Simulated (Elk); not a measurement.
## MgSe: equation of state with PBE

MgSe:

```
CELL_PARAMETERS angstrom
0.00000 2.96893 2.96893
2.96893 0.00000 2.96893
2.96893 2.96893 0.00000
ATOMIC_POSITIONS crystal
Se 0.75000 0.75000 0.75000
Mg 0.00000 0.00000 0.00000
```

The cell comes from a database or a generator and needn't be the stable form of this composition.

* Program: Elk 11.2.3 (patched build)
* Task: equation of state
* Functional: PBE
* Potentials or basis: APW+lo converged
* rgkmax: 10
* k mesh: 8 × 8 × 8
* Occupations: fermi-dirac, width 0.05 eV
* Spin: no spin polarisation

```
Equilibrium volume                      : 26.94 Å³/atom
Bulk modulus                            : 45 GPa
Pressure derivative of the bulk modulus : 4.1
```

Energy against volume, from the lowest point:
```csv
volume (Å³/atom),energy (meV/atom)
24.600,32.94
25.123,19.03
25.646,9.15
26.170,2.92
26.693,0.00
27.216,0.07
27.740,2.84
```

All runs of the series together: 9.2 min on 4 threads of Arm Neoverse V2 (shared host).
